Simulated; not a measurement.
**Ta3Sb (Pm-3n): equation of state**

How stiff is Ta3Sb (Pm-3n)? Energies and pressures are computed at volumes on both sides of the relaxed cell and fitted.

Computed with an electronic-structure code (DFT PBE, scalar-relativistic, plane waves, PAW, unless a step's input says otherwise).

## 1. Starting point

It takes space group Pm-3n (No. 223, cubic). Conventional cell: a = 5.297 Å, b = 5.297 Å, c = 5.297 Å, α = 90.00°, β = 90.00°, γ = 90.00°. Ta (site symmetry -4m2) has 2 Ta at 2.65 Å and 4 Sb at 2.96 Å as nearest neighbours. Sb (site symmetry m-3) has 12 Ta at 2.96 Å as nearest neighbours.

As a file:

```cif
data_structure
_symmetry_space_group_name_H-M 'Pm-3n'
_symmetry_Int_Tables_number 223
_cell_length_a 5.2970
_cell_length_b 5.2970
_cell_length_c 5.2970
_cell_angle_alpha 90.000
_cell_angle_beta 90.000
_cell_angle_gamma 90.000
_cell_volume 148.62
loop_
_atom_site_label
_atom_site_type_symbol
_atom_site_symmetry_multiplicity
_atom_site_Wyckoff_symbol
_atom_site_fract_x
_atom_site_fract_y
_atom_site_fract_z
_atom_site_occupancy
Ta1 Ta 6 c 0.25000 0.00000 0.50000 1
Sb1 Sb 2 a 0.00000 0.00000 0.00000 1
```

An earlier run at PBE left this cell at 18.578 Å³/atom and 0.00 GPa (6×6×6 mesh).

Volume factors to run: 0.980, 1.020, 0.960, 1.040.

## 2. At 0.980 of the relaxed volume

input.yaml

```yaml
crystal:
  lattice:
    - [5.26141682, 0.0, 0.0]
    - [0.0, 5.26141682, 0.0]
    - [0.0, 0.0, 5.26141682]
  atoms:
    - { symbol: Ta, position: [0.25, 0.0, 0.5] }
    - { symbol: Ta, position: [0.5, 0.75, 0.0] }
    - { symbol: Ta, position: [0.75, 0.0, 0.5] }
    - { symbol: Ta, position: [0.5, 0.25, 0.0] }
    - { symbol: Ta, position: [0.0, 0.5, 0.75] }
    - { symbol: Ta, position: [0.0, 0.5, 0.25] }
    - { symbol: Sb, position: [0.0, 0.0, 0.0] }
    - { symbol: Sb, position: [0.5, 0.5, 0.5] }
basis:
  ecutwfc: 420
  ecutrho_ratio: 4
kpoints:
  mp_grid: { grid: [6, 6, 6] }
hamiltonian:
  xc: pbe
scf:
  occupations: { method: gaussian, width: 0.05 }
output:
  forces: true
  stress: true
  eigenvalues: true
```

Started as:

```bash
$ dft run input.yaml --threads 4 --pin off --max-ram 10240MiB --backend cpu --events-out ev --progress --plain --runs-dir out
```

The log of the run, cut to the lines that bear on the results:

```text
Warning: RAYON_NUM_THREADS=4 ignored (pool sized by the plan → 4); use --threads N
[...]
Pseudopotentials: kind: paw
Pseudopotential: Ta, paw, valence charge 13, recommended cutoff 420 eV (normal), Ta.paw
Pseudopotential: Sb, paw, valence charge 15, recommended cutoff 420 eV (normal), Sb.paw
Functional definition: PBE
[...]
Crystal: 8 atoms, lattice volume = 145.649 Å³
Basis set: ecut = 420 eV, 2897 PW (Γ), exchange–correlation on 72×72×72 points (8 copies of the dense FFT grid, shifted against one another)
Bands: 65, of which v1, the nominal top of the filled ones, is band 54 counted from 1 (53 counted from 0)
Symmetry: 48 space group operations
Space group: Pm-3n (ITA 223), of the structure as read, at distance tolerance 5.3e-5 Å
k-points: 20 of 216
[...]
SCF iter   1: F=—  HF=-72563.238839 eV  |F-HF|=—  |Δ(HF+E_count)|=         —  Δρ=4.10e-3  dr2=2.69e-2  ethr=1.77e-3  ⟨swp⟩=6.0  Hψ=5081  notcnv=0  defer=9
[...]
SCF iter   6: F=-72563.229863 eV  HF=-72563.229863 eV  |F-HF|=1.76e-9  |Δ(HF+E_count)|=   1.80e-8  Δρ=2.77e-6  dr2=7.12e-9  ethr=9.26e-11  ⟨swp⟩=9.2  Hψ=4926  notcnv=0
[...]
SCF converged after 6 iterations
Free energy (F): -72563.229863 eV
[...]
E sigma→0 (E₀):  -72563.229555 eV
Entropy (-TS):   -0.000617 eV (-0.077 meV/atom)
Fermi energy:    18.762494 eV
[...]
--- Forces (eV/Å), atoms counted from 1 ---
  atom   1  Ta    -0.00000000    -0.00000000     0.00000000
  atom   2  Ta     0.00000000     0.00000000     0.00000000
  atom   3  Ta    -0.00000000     0.00000000     0.00000000
  atom   4  Ta    -0.00000000     0.00000000     0.00000000
  atom   5  Ta    -0.00000000     0.00000000    -0.00000000
  atom   6  Ta     0.00000000     0.00000000    -0.00000000
  atom   7  Sb     0.00000000     0.00000000     0.00000000
  atom   8  Sb     0.00000000    -0.00000000     0.00000000
[...]
--- Stress (GPa, compression-positive) ---
        3.954102      -0.000000       0.000000
       -0.000000       3.954102       0.000000
        0.000000       0.000000       3.954102
  P = ⅓ Tr σ = 3.9541 GPa (39.541 kbar)
--- Band table (eV; the first three rows and the last of 20) ---
[...]
```

It took 2.1 s on 4 threads of Arm Neoverse V2, shared host; peak memory 0.59 GiB.

This gives: volume 18.206 Å³/atom, pressure 3.95 GPa, metallic.

## 3. At 1.020 of the relaxed volume

input.yaml: that of step 2 with these lines changed.

```diff
@@ -2,5 +2,5 @@
   lattice:
-    - [5.26141682, 0.0, 0.0]
-    - [0.0, 5.26141682, 0.0]
-    - [0.0, 0.0, 5.26141682]
+    - [5.3320482928, 0.0, 0.0]
+    - [0.0, 5.3320482928, 0.0]
+    - [0.0, 0.0, 5.3320482928]
   atoms:
```

Started as:

```bash
$ dft run input.yaml --threads 4 --pin off --max-ram 10240MiB --backend cpu --events-out ev --progress --plain --runs-dir out
```

The log of the run, cut to the lines that bear on the results:

```text
Warning: RAYON_NUM_THREADS=4 ignored (pool sized by the plan → 4); use --threads N
[...]
Pseudopotentials: kind: paw
Pseudopotential: Ta, paw, valence charge 13, recommended cutoff 420 eV (normal), Ta.paw
Pseudopotential: Sb, paw, valence charge 15, recommended cutoff 420 eV (normal), Sb.paw
Functional definition: PBE
[...]
Crystal: 8 atoms, lattice volume = 151.594 Å³
Basis set: ecut = 420 eV, 2945 PW (Γ), exchange–correlation on 72×72×72 points (8 copies of the dense FFT grid, shifted against one another)
Bands: 65, of which v1, the nominal top of the filled ones, is band 54 counted from 1 (53 counted from 0)
Symmetry: 48 space group operations
Space group: Pm-3n (ITA 223), of the structure as read, at distance tolerance 5.3e-5 Å
k-points: 20 of 216
[...]
SCF iter   1: F=—  HF=-72563.240406 eV  |F-HF|=—  |Δ(HF+E_count)|=         —  Δρ=4.07e-3  dr2=2.57e-2  ethr=1.77e-3  ⟨swp⟩=6.0  Hψ=5083  notcnv=0  defer=7
[...]
SCF converged after 6 iterations
Free energy (F): -72563.232395 eV
[...]
E sigma→0 (E₀):  -72563.232024 eV
Entropy (-TS):   -0.000741 eV (-0.093 meV/atom)
Fermi energy:    17.961194 eV
[...]
--- Forces (eV/Å), atoms counted from 1 ---
  atom   1  Ta     0.00000000    -0.00000000    -0.00000000
  atom   2  Ta     0.00000000     0.00000000    -0.00000000
  atom   3  Ta     0.00000000     0.00000000    -0.00000000
  atom   4  Ta    -0.00000000    -0.00000000     0.00000000
  atom   5  Ta    -0.00000000     0.00000000    -0.00000000
  atom   6  Ta     0.00000000     0.00000000    -0.00000000
  atom   7  Sb     0.00000000     0.00000000     0.00000000
  atom   8  Sb     0.00000000     0.00000000     0.00000000
[...]
--- Stress (GPa, compression-positive) ---
       -3.546135      -0.000000       0.000000
       -0.000000      -3.546135      -0.000000
        0.000000      -0.000000      -3.546135
  P = ⅓ Tr σ = -3.5461 GPa (-35.461 kbar)
--- Band table (eV; the first three rows and the last of 20) ---
[...]
```

Wall time 2.1 s (4 threads of Arm Neoverse V2, shared host); peak memory 0.6 GiB.

Result: volume 18.949 Å³/atom, pressure -3.55 GPa, no gap.

## 4. At 0.960 of the relaxed volume

input.yaml: that of step 3 with these lines changed.

```diff
@@ -2,5 +2,5 @@
   lattice:
-    - [5.3320482928, 0.0, 0.0]
-    - [0.0, 5.3320482928, 0.0]
-    - [0.0, 0.0, 5.3320482928]
+    - [5.2253785875, 0.0, 0.0]
+    - [0.0, 5.2253785875, 0.0]
+    - [0.0, 0.0, 5.2253785875]
   atoms:
```

Started as:

```bash
$ dft run input.yaml --threads 4 --pin off --max-ram 10240MiB --backend cpu --events-out ev --progress --plain --runs-dir out
```

The log of the run, cut to the lines that bear on the results:

```text
Warning: RAYON_NUM_THREADS=4 ignored (pool sized by the plan → 4); use --threads N
[...]
Pseudopotentials: kind: paw
Pseudopotential: Ta, paw, valence charge 13, recommended cutoff 420 eV (normal), Ta.paw
Pseudopotential: Sb, paw, valence charge 15, recommended cutoff 420 eV (normal), Sb.paw
Functional definition: PBE
[...]
Crystal: 8 atoms, lattice volume = 142.677 Å³
Basis set: ecut = 420 eV, 2801 PW (Γ), exchange–correlation on 72×72×72 points (8 copies of the dense FFT grid, shifted against one another)
Bands: 65, of which v1, the nominal top of the filled ones, is band 54 counted from 1 (53 counted from 0)
Symmetry: 48 space group operations
Space group: Pm-3n (ITA 223), of the structure as read, at distance tolerance 5.2e-5 Å
k-points: 20 of 216
[...]
SCF iter   1: F=—  HF=-72563.125828 eV  |F-HF|=—  |Δ(HF+E_count)|=         —  Δρ=4.12e-3  dr2=2.74e-2  ethr=1.77e-3  ⟨swp⟩=6.1  Hψ=5047  notcnv=0  defer=11
[...]
SCF converged after 6 iterations
Free energy (F): -72563.116410 eV
[...]
E sigma→0 (E₀):  -72563.116091 eV
Entropy (-TS):   -0.000637 eV (-0.080 meV/atom)
Fermi energy:    19.184591 eV
[...]
--- Forces (eV/Å), atoms counted from 1 ---
  atom   1  Ta    -0.00000000    -0.00000000     0.00000000
  atom   2  Ta     0.00000000     0.00000000     0.00000000
  atom   3  Ta    -0.00000000     0.00000000     0.00000000
  atom   4  Ta    -0.00000000     0.00000000     0.00000000
  atom   5  Ta     0.00000000     0.00000000     0.00000000
  atom   6  Ta     0.00000000     0.00000000     0.00000000
  atom   7  Sb     0.00000000    -0.00000000     0.00000000
  atom   8  Sb     0.00000000    -0.00000000     0.00000000
[...]
--- Stress (GPa, compression-positive) ---
        8.349924      -0.000000       0.000000
       -0.000000       8.349924       0.000000
        0.000000       0.000000       8.349924
  P = ⅓ Tr σ = 8.3499 GPa (83.499 kbar)
--- Band table (eV; the first three rows and the last of 20) ---
[...]
```

Wall time 2.1 s (4 threads of Arm Neoverse V2, shared host); peak memory 0.58 GiB.

Read off: volume 17.835 Å³/atom, pressure 8.35 GPa, a metal on this mesh.

## 5. Volume × 1.040

input.yaml: that of step 4 with these lines changed.

```diff
@@ -2,5 +2,5 @@
   lattice:
-    - [5.2253785875, 0.0, 0.0]
-    - [0.0, 5.2253785875, 0.0]
-    - [0.0, 0.0, 5.2253785875]
+    - [5.3666729532, 0.0, 0.0]
+    - [0.0, 5.3666729532, 0.0]
+    - [0.0, 0.0, 5.3666729532]
   atoms:
```

Started as:

```bash
$ dft run input.yaml --threads 4 --pin off --max-ram 10240MiB --backend cpu --events-out ev --progress --plain --runs-dir out
```

The log of the run, cut to the lines that bear on the results:

```text
Warning: RAYON_NUM_THREADS=4 ignored (pool sized by the plan → 4); use --threads N
[...]
Pseudopotentials: kind: paw
Pseudopotential: Ta, paw, valence charge 13, recommended cutoff 420 eV (normal), Ta.paw
Pseudopotential: Sb, paw, valence charge 15, recommended cutoff 420 eV (normal), Sb.paw
Functional definition: PBE
[...]
Crystal: 8 atoms, lattice volume = 154.567 Å³
Basis set: ecut = 420 eV, 2969 PW (Γ), exchange–correlation on 72×72×72 points (8 copies of the dense FFT grid, shifted against one another)
Bands: 65, of which v1, the nominal top of the filled ones, is band 54 counted from 1 (53 counted from 0)
Symmetry: 48 space group operations
Space group: Pm-3n (ITA 223), of the structure as read, at distance tolerance 5.4e-5 Å
k-points: 20 of 216
[...]
SCF iter   1: F=—  HF=-72563.144305 eV  |F-HF|=—  |Δ(HF+E_count)|=         —  Δρ=4.05e-3  dr2=2.49e-2  ethr=1.77e-3  ⟨swp⟩=6.2  Hψ=5114  notcnv=0  defer=7
[...]
SCF converged after 6 iterations
Free energy (F): -72563.136725 eV
[...]
E sigma→0 (E₀):  -72563.136212 eV
Entropy (-TS):   -0.001026 eV (-0.128 meV/atom)
Fermi energy:    17.572115 eV
[...]
--- Forces (eV/Å), atoms counted from 1 ---
  atom   1  Ta     0.00000000    -0.00000000     0.00000000
  atom   2  Ta     0.00000000    -0.00000000     0.00000000
  atom   3  Ta     0.00000000     0.00000000     0.00000000
  atom   4  Ta    -0.00000000     0.00000000     0.00000000
  atom   5  Ta    -0.00000000     0.00000000     0.00000000
  atom   6  Ta    -0.00000000     0.00000000     0.00000000
  atom   7  Sb     0.00000000    -0.00000000     0.00000000
  atom   8  Sb     0.00000000    -0.00000000     0.00000000
[...]
--- Stress (GPa, compression-positive) ---
       -6.713707       0.000000       0.000000
        0.000000      -6.713707       0.000000
        0.000000       0.000000      -6.713707
  P = ⅓ Tr σ = -6.7137 GPa (-67.137 kbar)
--- Band table (eV; the first three rows and the last of 20) ---
[...]
```

Wall time 2.2 s (4 threads of Arm Neoverse V2, shared host); peak memory 0.6 GiB.

In short: volume 19.321 Å³/atom, pressure -6.71 GPa, metallic.

## 6. Energy and pressure against volume

Energies have the smearing extrapolated to zero and count from the lowest point.

```
volume (Å³/atom)  energy (meV/atom)  pressure (GPa)  gap (eV)
          17.835              18.68            8.35     metal
          18.206               4.50            3.95     metal
          18.578               0.00            0.00     metal
          18.949               4.19           -3.55     metal
          19.321              16.17           -6.71     metal
```

volume (Å³/atom), energy (meV/atom) and a bar:
```
    17.83       18.7 ##############################
    18.21        4.5 #######
    18.58        0.0 
    18.95        4.2 #######
    19.32       16.2 ##########################
```

## 7. Summary of results

```
          quantity           value
                V0  18.578 Å³/atom
                B0         187 GPa
               B0′             4.4
scatter of the fit  0.002 meV/atom
```

What this shows: A third-order Birch–Murnaghan fit puts the minimum at 18.58 Å³/atom with a bulk modulus of 187 GPa. One per cent of compression takes about 1.9 GPa. These are values at 0 K without zero-point motion. Spin–orbit coupling is left out, though the cell holds Ta; in elements this heavy it can shift levels and gaps by tenths of an eV.
